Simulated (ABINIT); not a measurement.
Runs of ABINIT 10.8.3 (patched build) on YN. Symmetry: F-43m, No. 216, cubic system. Conventional cell: a = 5.296 Å, b = 5.296 Å, c = 5.296 Å, α = 90.00°, β = 90.00°, γ = 90.00°. Y (site symmetry -43m) is surrounded by 4 N at 2.29 Å. N (site symmetry -43m) has 4 Y at 2.29 Å as nearest neighbours. The cell comes from a database or a generator and needn't be the stable form of this composition.

| task | level | potentials or basis | k mesh | cutoff (eV) | smearing | fine-grid cutoff | most SCF steps | gap on the mesh (eV) | pressure (GPa) |
| --- | --- | --- | --- | --- | --- | --- | --- | --- | --- |
| band structure | r2SCAN | JTH PAW PBE v2.0 | 9 × 9 × 9 | 844 | fermi-dirac 0.05 eV | 1442.2 eV | - | 2.46 | 1.0 |
| band structure | TB-mBJ | JTH PAW LDA v2.0 | 9 × 9 × 9 | 844 | fermi-dirac 0.05 eV | 1442.2 eV | - | 3.53 | - |
| single point | PBE0 | PseudoDojo NC SR PBE v0.4.1 standard | 6 × 6 × 6 | 952 | fixed | - | 60 | 3.70 | (b) |
| band structure | LDA | JTH PAW LDA v2.0 | 9 × 9 × 9 | 707 | fermi-dirac 0.05 eV | 1306.15 eV | - | 2.01 | (a) |
| band structure | PBEsol | JTH PAW PBE v2.0 | 9 × 9 × 9 | 707 | fermi-dirac 0.05 eV | 1306.15 eV | - | 2.00 | (c) |
| single point | HSE06 | PseudoDojo NC SR PBE v0.4.1 standard | 6 × 6 × 6 | 952 | fixed | - | 60 | 2.99 | -2.7 |

Alike in all rows: no spin polarisation; cell as given.

Problem. Estimate the missing entries.

Solution. (a) -7.2; (b) -3.2; (c) -4.5.

Caveats: the PAW data sets were made with another functional, which shifts forces and pressure a little (some runs); the potentials were made for another functional, which shifts forces and pressure (some runs); the constant c of TB-mBJ comes from the pseudo density here, which moves gaps by up to 0.3 eV between sets of potentials (some runs); Libxc's HSE differs a little from that of other programs (some runs).

A k mesh can miss the band edges, and the runs leave out spin-orbit coupling on Y.

Runs at the PBE level aren't shown here.

Wall times with 2 atoms in the input: LDA band structure, 31 s on one thread; PBEsol band structure, 34 s on one thread; r2SCAN band structure, 2 min on one thread; TB-mBJ band structure, 4 min on one thread; PBE0 single point, 29 min on 8 MPI ranks; HSE06 single point, 34 min on 8 MPI ranks. They ran on various AMD EPYC and Arm Neoverse processors. Launch command of the longest: `mpirun --bind-to none -np 8 abinit run.abi > log 2>&1`. The times give a sense of scale, and aren't a controlled comparison. The hosts were shared, so the times are rough.
